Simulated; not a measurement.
BaTiO3 (R3m) from a database structure, relaxed with r2SCAN in a PAW code: the symmetry is R3m (No. 160, trigonal); conventional cell a = 5.680 Å, c = 6.994 Å, 13.03 Å³ an atom. Ba is surrounded by 12 O at 2.78–2.93 Å; Ti is surrounded by 6 O at 1.87–2.16 Å; O is surrounded by 2 Ti at 1.87–2.16 Å and 4 Ba at 2.78–2.93 Å. The primitive cell holds 5 atoms in 65.13 Å³. Calculated for a static, non-magnetic cell.

Computed values: HSE06 (4×4×4) gives a least gap of 3.96 eV and a least direct gap of 4.33 eV. PBEsol's static dielectric constant, on its own cell and averaged over directions, is 56.9.

Task: What is the density?

Result: The cell holds 1 Ba, 1 Ti, 3 O: M = 1×137.327 + 1×47.867 + 3×15.999 = 233.19 u in V = 65.13 Å³. ρ = 1.66054 × M/V = 1.66054 × 233.19/65.13 = 5.945 g/cm³, for the static r2SCAN lattice.

Task: At what wavelength does absorption set in by HSE06, excitons left aside?

Result: λ = 1239.84 eV nm/E: 313 nm for the least gap, where it needs phonons and is weak, and 286 nm for direct transitions. That lies in the ultraviolet, so by this gap the crystal is transparent to visible light.

Task: As a gate dielectric 2.5 nm thick, what equivalent oxide thickness and capacitance would it have, with 3.9 for amorphous SiO₂?

Result: EOT = t × 3.9/κ = 2.5 × 3.9/56.9 = 0.17 nm; C/A = ε₀κ/t = 8.854 × 56.9/2.5 = 201.5 fF/µm². This takes the ideal crystal's mean κ, without interface layers; the tensor is anisotropic (35.0, 67.9, 67.9), so an oriented film differs.

The meshes of the hybrids are coarse, so their gaps aren't converged to the digits shown.

Timing: 7 timed runs behind this took 1.8 to 40 s of wall time each (median 13 s), on 4 threads of AMD EPYC 9R45 (Zen 5). Among them: PBE band structure (5 atoms), 1.8 s; PBE relaxation (5 atoms), 8.5 s; PBEsol relaxation (5 atoms), 13 s; r2SCAN relaxation (5 atoms), 17 s; PBEsol phonon run, 36 s; HSE06 single point (5 atoms), 40 s. This isn't a like-for-like benchmark. The hosts were shared with other jobs. The program was a development build.
